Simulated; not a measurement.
Al$_{2}$O$_{3}$ (R3m), two-dimensional strain map

The calculation used an electronic-structure code, DFT LDA, scalar-relativistic, plane waves, PAW. Cutoff 420 eV, Γ-centred 12×12×12 k-points, Gaussian smearing of 0.05 eV. No spin polarisation. Energies are free energies at this smearing, counted from the undisturbed cell; pressure is positive in compression.

The undisturbed cell (relaxed at this level; this form isn't the usual structure):

```
Al O
1.0
     1.49411    0.86262    5.71797
    -1.49411    0.86262    5.71797
     0.00000   -1.72524    5.71797
Al O
2 3
Direct
  0.80702 0.80702 0.80702
  0.30666 0.30666 0.30666
  0.97186 0.97186 0.97186
  0.41789 0.41789 0.41789
  0.19357 0.19357 0.19357
```

The cell is strained by p along both x and y and by q along z, fractional coordinates fixed. Points are written (p, q).

Energy above the undisturbed cell in meV/atom (a dash: not computed):

```
 p \ q  -0.080  -0.040  0.000  0.040  0.080
-0.080   483.6   357.0  291.5  274.4  295.9
-0.040   203.4   106.6   64.6   65.5  100.6
 0.000    90.2    20.6    0.0   17.5   64.8
 0.040    96.7    52.1   51.4   84.2  142.9
 0.080   188.3   166.4  184.1  231.1  300.5
```

Pressure in GPa:

```csv
p \ q,-0.080,-0.040,0.000,0.040,0.080
-0.080,97.2,76.8,60.7,48.0,37.9
-0.040,53.2,37.1,24.6,14.9,7.4
0.000,22.6,9.7,0.0,-7.4,-12.9
0.040,1.4,-8.9,-16.5,-22.1,-26.2
0.080,-13.0,-21.3,-27.3,-31.6,-34.5
```

Gap on the k-mesh in eV:

| p \ q | -0.080 | -0.040 | 0.000 | 0.040 | 0.080 |
| --- | --- | --- | --- | --- | --- |
| -0.080 | 6.69 | 6.52 | 6.27 | 5.95 | 5.44 |
| -0.040 | 5.64 | 5.48 | 5.27 | 5.01 | 4.70 |
| 0.000 | 4.71 | 4.55 | 4.36 | 4.14 | 3.89 |
| 0.040 | 3.89 | 3.72 | 3.54 | 3.35 | 3.14 |
| 0.080 | 3.16 | 2.98 | 2.81 | 2.63 | 2.45 |

Timing: 25 of the runs behind this (LDA single point; inputs of 5 atoms) needed 2.4 to 21 s of wall time each (median 3.8 s), on 2 threads of Intel Xeon at 2.5 GHz (Skylake/Cascade Lake) or virtual AMD Turin (Zen 5). Launch command: `dft run input.yaml --threads 2 --pin off --max-ram 5120MiB --backend cpu --events-out ev --progress --plain --runs-dir out`. The hosts were shared with other jobs. The program was a development build.
